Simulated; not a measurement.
## K2S: what symmetry allows forces and stress to be

```yaml
crystal:
  lattice:
    - [0.00000, 3.65799, 3.54450]
    - [3.61279, 0.03995, 3.50455]
    - [3.61279, 3.61804, 0.03995]
  atoms:
    - { symbol: K, position: [0.25077, 0.24692, 0.24596] }
    - { symbol: K, position: [0.74365, 0.75404, 0.75308] }
    - { symbol: S, position: [0.00558, 0.99905, 0.00095] }
```

Computed with an electronic-structure code, DFT PBEsol, scalar-relativistic, plane waves, PAW.

Plane waves to 420 eV, a k mesh through Γ of 6×6×6 on the computed 3-atom cell and Gaussian smearing (0.02 eV); no spin polarisation.

This distorted cell has space group Cm, with 2 operations.

Task: Without a calculation: in which directions can each atom feel a force?

Result: A force must be left unchanged by every operation that keeps its atom in place, so it lies in the space that those operations leave fixed. Atoms that the group maps onto each other feel forces of one size.
```csv
atom,site symmetry,operations at the site,equivalent to atom,allowed force (Cartesian)
K1,1,1,1,any direction
K2,1,1,1,any direction
S3,m,2,3,"in the plane normal to (1.00, 0.00, 0.00)"
```

That leaves 5 independent force components of 9, tied by 2 conditions that the forces sum to zero, so 3 remain. A relaxation in this cell that keeps the symmetry moves the atoms in these directions alone.

Task: And the stress tensor?

Result: It must be invariant under the point group, which leaves 4 independent components: xz, xy vanish.

Task: Do the computed values obey this?

Result: Yes. Forces (eV/Å):
```
K1   0.022  0.055  0.036
K2  -0.022  0.055  0.036
S3   0.000 -0.110 -0.071
```

Stress (GPa, compression positive, xx yy zz yz xz xy): 1.56 1.50 2.23 -0.13 0.00 0.00. The program imposes the same operations on density, forces and stress, so this confirms the analysis and is no independent test of the calculation.

Run time: the PBEsol single point behind this (3 atoms in its input) took 12 s of wall time on one thread (processor not recorded). The program was a development build.
